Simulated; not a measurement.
**Equation of state of GdZn**

Space group Pm-3m (No. 221). a = 3.618 Å, b = 3.618 Å, c = 3.618 Å, α = 90.00°, β = 90.00°, γ = 90.00°
| atom | site | symmetry | x | y | z |
| --- | --- | --- | --- | --- | --- |
| Gd | 1a | m-3m | 0.0000 | 0.0000 | 0.0000 |
| Zn | 1b | m-3m | 0.5000 | 0.5000 | 0.5000 |

The runs use the primitive cell with vectors (3.618, 0.000, 0.000), (0.000, 3.618, 0.000), (0.000, 0.000, 3.618) Å, to which the k mesh refers.

The cell is COD entry 1522091, as deposited and not checked against the literature; nothing was relaxed.

Semilocal functionals without a Hubbard term describe localised f shells poorly; where the shell is localised, the real material differs.

The magnetic state is the one reached from the start moments; no search over orders was made, so it needn't be the ground state.

Spin–orbit coupling is left out, though it moves levels of the heavy atoms by tenths of an eV or more.

Levels of theory: DFT, PBE, all-electron LAPW, scalar-relativistic; DFT, PBE, PAW with the program's default frozen-core files, scalar-relativistic.

For LAPW: a Γ-centred 10×10×10 k mesh, Fermi–Dirac smearing of 0.05 eV, basis error target 0.5 meV/atom, spin-polarised from start moments Gd1 7 μB. PAW takes a cutoff of 420 eV at this cell. The runs share mesh, smearing and spin set-up. Plane-wave (PAW) pressures include the program's estimate of the Pulay term.

The cell above is scaled evenly, with fractional coordinates and shape held.

```json
{"V/V(cell)": "0.9600", "V (Å³/atom)": "22.732", "P, LAPW (GPa)": "1.82", "P, PAW (GPa)": "1.83", "moment, LAPW (μB)": "7.52", "free energy over the lowest listed, PAW (meV/atom)": "3.7"}
{"V/V(cell)": "0.9800", "V (Å³/atom)": "23.206", "P, LAPW (GPa)": "0.60", "P, PAW (GPa)": "0.60", "moment, LAPW (μB)": "7.52", "free energy over the lowest listed, PAW (meV/atom)": "0.1"}
{"V/V(cell)": "1.0000", "V (Å³/atom)": "23.680", "P, LAPW (GPa)": "-0.50", "P, PAW (GPa)": "-0.50", "moment, LAPW (μB)": "7.52", "free energy over the lowest listed, PAW (meV/atom)": "0.0"}
{"V/V(cell)": "1.0200", "V (Å³/atom)": "24.153", "P, LAPW (GPa)": "-1.49", "P, PAW (GPa)": "-1.49", "moment, LAPW (μB)": "7.51", "free energy over the lowest listed, PAW (meV/atom)": "3.0"}
{"V/V(cell)": "1.0400", "V (Å³/atom)": "24.627", "P, LAPW (GPa)": "-2.39", "P, PAW (GPa)": "-2.38", "moment, LAPW (μB)": "7.51", "free energy over the lowest listed, PAW (meV/atom)": "8.7"}
```

Question: What do Birch–Murnaghan fits to the pressures give?

Answer: LAPW: V0 = 23.46 Å³/atom, B0 = 54 GPa, B0′ = 4.2; PAW: V0 = 23.46 Å³/atom, B0 = 54 GPa, B0′ = 4.2.

PAW's V0 lies 0.01 % from the all-electron value and its B0 0.0 %. Symmetry fixes shape and coordinates here, so this is the relaxed modulus.

Cost: 10 timed runs behind this (inputs of 2 atoms) took 12 to 77 s of wall time each (median 43 s), on one thread of Arm Neoverse V1. Launch command: `dft run input.yaml --threads 1 --pin off --max-ram 3072MiB --backend cpu --events-out ev --progress --plain --runs-dir out`. The hosts were shared, so the times are rough. The program was a development build.
